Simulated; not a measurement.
ScAg3 under changes of volume

One of the cells (18.295 Å³/atom); the others are scaled copies at fixed shape and fractional positions:

```
CELL_PARAMETERS angstrom
0.00000 3.31988 3.31988
3.31988 0.00000 3.31988
3.31988 3.31988 0.00000
ATOMIC_POSITIONS crystal
Ag 0.50000 0.50000 0.50000
Ag 0.75000 0.75000 0.75000
Ag 0.25000 0.25000 0.25000
Sc 0.00000 0.00000 0.00000
```

The cell comes from a database or a generator and needn't be the stable form of this composition.

| Property | Result |
| --- | --- |
| Program | unnamed code |
| Functional | PBE |
| Potentials or basis | built-in PAW |
| Cutoff | 420 eV (not typed: the program's choice for these potentials) |
| k mesh | 7 × 7 × 7 |
| Occupations | fermi-dirac, width 0.05 eV |
| Spin | no spin polarisation |

| volume (Å³/atom) | energy over the lowest point (meV/atom) | pressure (GPa) |
| --- | --- | --- |
| 17.197 | ? | ? |
| 17.563 | 23.21 | 6.8 |
| 17.929 | 10.61 | 4.4 |
| 18.295 | 3.06 | 2.3 |
| 18.661 | 0.00 | 0.5 |
| 19.027 | 0.90 | -1.2 |
| 19.393 | 5.32 | -2.6 |

Q: What does the run at 17.197 Å³/atom give?

A: Energy over the lowest point 41.55 meV/atom; pressure 9.5 GPa.

Worked out: A Birch-Murnaghan fit of order 3 (a polynomial in V^(-2/3)) to the other rows has its minimum at 18.75 Å³/atom with B0 = V·E''(V) = 86 GPa and B' = 5.2. It gives 41.52 meV/atom at 17.197 Å³/atom, against the run's 41.55, and -dE/dV = 9.4 GPa, against 9.5.

Energies are extrapolated to zero smearing.

Timing: 7 timed runs behind this (PBE single point; inputs of 4 atoms) took 1.5 to 2.3 s of wall time each (median 1.5 s), on 2 threads of Arm Neoverse V1. Launch command: `dft run input.yaml --threads 2 --pin off --max-ram 5120MiB --backend cpu --events-out ev --progress --plain --runs-dir out`. The hosts were shared with other jobs. The program was a development build.
